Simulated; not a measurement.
Runs of the program on ZnCdSe2. Symmetry: P-4m2, No. 115, tetragonal system. Conventional cell: a = 4.150 Å, b = 4.150 Å, c = 5.962 Å, α = 90.00°, β = 90.00°, γ = 90.00°. Around Cd (site symmetry -4m2) lie 4 Se at 2.64 Å. Se (site symmetry 2mm) is surrounded by 2 Zn at 2.47 Å and 2 Cd at 2.64 Å. Zn (site symmetry -4m2) has 4 Se at 2.47 Å as nearest neighbours. The cell comes from a database or a generator and needn't be the stable form of this composition.

| level | cutoff (eV) | gap on the mesh (eV) | pressure (GPa) | largest force (eV/Å) |
| --- | --- | --- | --- | --- |
| r2SCAN | 500 | 1.30 | -0.1 | 0.01 |
| RPBE | 420 | (d) | 3.8 | 0.03 |
| LDA | 420 | 0.52 | (a) | 0.06 |
| PBEsol | 420 | (c) | -1.3 | 0.05 |
| revPBE | 420 | 0.91 | 3.2 | 0.03 |
| BLYP | 420 | (b) | 4.8 | 0.04 |

Alike in all rows: task band structure; potentials or basis built-in PAW; no spin polarisation; cell as given; k mesh 5 × 5 × 4; smearing fermi-dirac 0.05 eV.

Problem. Fill in the values left out.

Solution. (a) -3.3; (b) 0.72; (c) 0.66; (d) 0.95.

Caveats: the PAW data sets come from PBE, with cores solved anew for the run's functional, which leaves a small shift of forces and pressure.

A k mesh can miss the band edges, and the runs leave out spin-orbit coupling on Cd, Se.

Runs at the PBE level aren't shown here.

Wall times with 4 atoms in the input: LDA band structure, 16 s; PBEsol band structure, 16 s; BLYP band structure, 17 s; revPBE band structure, 23 s; RPBE band structure, 23 s; r2SCAN band structure, 31 s. They ran on 2 threads of Intel Xeon Platinum 8259CL (Skylake/Cascade Lake). The times give a sense of scale, and aren't a controlled comparison. The hosts were shared with other jobs. The program was a development build.
